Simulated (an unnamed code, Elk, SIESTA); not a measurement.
One calculation of Al, 3 ways

```xyz
1
Lattice="-1.5912 1.5912 1.5912 1.5912 -1.5912 1.5912 1.5912 1.5912 -1.5912" Properties=species:S:1:pos:R:3 pbc="T T T"
Al    0.0000    0.0000    0.0000
```

This isn't the form of Al at room conditions, which is fcc.

Alike in all runs: task equation of state; functional PBEsol; k mesh 12 × 12 × 12; occupations fermi-dirac, width 0.05 eV; no spin polarisation; no spin-orbit coupling.

```
                                                        program and potentials  plane-wave cutoff (eV)         notes  equilibrium volume (Å³/atom)  bulk modulus (GPa)
                               unnamed, all-electron LAPW, scalar-relativistic                       -             -                         16.59                73.2
SIESTA, files PseudoDojo sr-pbesol-0.4.1-standard, DZP (energy shift 0.003 Ry)                       -  atomic basis                         16.63                77.0
                                         Elk, all-electron APW+lo, large basis                       -             -                         16.59                73.1
```

The equilibrium volume spans 16.59 (unnamed code, all-electron LAPW, scalar-relativistic) to 16.63 Å³/atom (SIESTA, files PseudoDojo sr-pbesol-0.4.1-standard, DZP (energy shift 0.003 Ry)), with all-electron results at 16.59. The bulk modulus spans 73.1 (Elk, all-electron APW+lo, large basis) to 77.0 GPa (SIESTA, files PseudoDojo sr-pbesol-0.4.1-standard, DZP (energy shift 0.003 Ry)), with all-electron results at 73.1 to 73.2. Rows in atomic bases carry the error of their basis and grid, which can be large. For a metal such a mesh isn't converged, which the comparison doesn't need.

The functional is the same throughout but for its coding, so the spread measures potentials, basis and numerics; runs on potential files found faulty are left out.

Wall-clock times: PBEsol equation of state in the unnamed code, 13 s on one thread of AMD EPYC 7R43 (Zen 3). The hosts were shared, so the times are rough. The unnamed code was a development build.
